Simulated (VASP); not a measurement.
Write the native input for VASP 6.6.1 that does the following.

```
Task                   : relaxation of cell and atoms
Functional             : PBEsol
Potentials or basis    : VASP PAW PBE potentials, release 64 (Y_sv, S)
Cutoff                 : 600 eV
k mesh                 : 14 × 14 × 14
Occupations            : fermi-dirac, width 0.15 eV
Spin                   : no spin polarisation
Dipole correction      : no
Further INCAR settings : ALGO = Normal; EDIFF = 1e-07; IBRION = 2; EDIFFG = -0.001; NSW = 80; ISIF = 3
```

The structure of YS lies in POSCAR:

```
YS
1.0
    0.0000000000      2.7301793049      2.7301793049
    2.7301793049      0.0000000000      2.7301793049
    2.7301793049      2.7301793049      0.0000000000
Y S
1 1
Direct
    0.5000000000      0.5000000000      0.5000000000
    0.0000000000      0.0000000000      0.0000000000
```

The cell isn't the ideal one: cell and atoms relaxed tightly for response.

These files were run (other wordings do the same):

INCAR

```
SYSTEM = YS
PREC = Accurate
ENCUT = 600
EDIFF = 1E-7
ISMEAR = -1
SIGMA = 0.15
LREAL = .FALSE.
LASPH = .TRUE.
NELM = 80
ALGO = Normal
ISIF = 3
LWAVE = .FALSE.
LCHARG = .FALSE.
GGA = PS
IBRION = 2
NSW = 80
EDIFFG = -0.001
```

KPOINTS

```
Automatic mesh
0
G
  14 14 14
  0 0 0
```

Potentials or basis: VASP PAW PBE potentials, release 64 (Y_sv, S).

Launch:

```sh
$ cat potpaw_PBE.64/Y_sv/POTCAR potpaw_PBE.64/S/POTCAR > POTCAR
$ mpirun -np 1 vasp_std > vasp.out
```

Results of the run:

```
Relaxed volume                         : 20.37 Å³/atom
Relaxed cell                           : a = 3.862 Å, b = 3.862 Å, c = 3.862 Å, α = 60.00°, β = 60.00°, γ = 60.00°
Space group after relaxing (to 0.05 Å) : Fm-3m (No. 225)
Energy gained by relaxing              : 0.0 meV/atom
Ionic steps                            : 3
Pressure after relaxing                : 0.0 GPa
Band gap on the k mesh                 : none (metal or under the smearing width)
```

Caveat: the PAW data sets were made with another functional, which shifts forces and pressure a little.

Run time: 68 s on 1 thread of AMD EPYC 9R45 (Zen 5) (shared host), peak memory 0.22 GiB.
